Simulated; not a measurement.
A run of the program:

Contents of input.yaml:

```yaml
crystal:
  lattice:
    - [3.02, 0.0, 0.0]
    - [-1.51, 2.6153967194, 0.0]
    - [0.0, 0.0, 3.05]
  atoms:
    - { symbol: W, position: [0.0, 0.0, 0.0] }
    - { symbol: B, position: [0.6666666667, 0.3333333333, 0.5] }
    - { symbol: B, position: [0.3333333333, 0.6666666667, 0.5] }
hamiltonian:
  xc: pbesol
  pseudopotentials: { kind: paw_fr }
magnetization:
  noncollinear: true
  spin_orbit: true
kpoints:
  mp_grid: { grid: [10, 10, 9] }
  band_path:
    path:
      - [[0.0, 0.0, 0.0], [0.5, 0.0, 0.0], [0.3333333333, 0.3333333333, 0.0], [0.0, 0.0, 0.0], [0.0, 0.0, 0.5], [0.5, 0.0, 0.5], [0.3333333333, 0.3333333333, 0.5], [0.0, 0.0, 0.5]]
      - [[0.5, 0.0, 0.5], [0.5, 0.0, 0.0]]
      - [[0.3333333333, 0.3333333333, 0.0], [0.3333333333, 0.3333333333, 0.5]]
    npoints: 14
scf:
  occupations: { method: fermi_dirac, width: 0.05 }
  n_extra_bands: 7
output:
  forces: true
  stress: true
  eigenvalues: true
  fatbands: false
```

Potentials or basis: built-in PAW.

Command:

```console
$ dft run input.yaml --threads 2 --pin off --max-ram 5632MiB --backend cpu --events-out ev --progress --plain --runs-dir out
```

Hardware: 2 threads of Arm Neoverse V2 (shared host).

How long does it take, and how much memory?

Run time: 13 s on 2 threads of Arm Neoverse V2 (shared host), peak memory 0.42 GiB. Counts: scf iterations 7, plane waves 467, k points 70, bands 27.
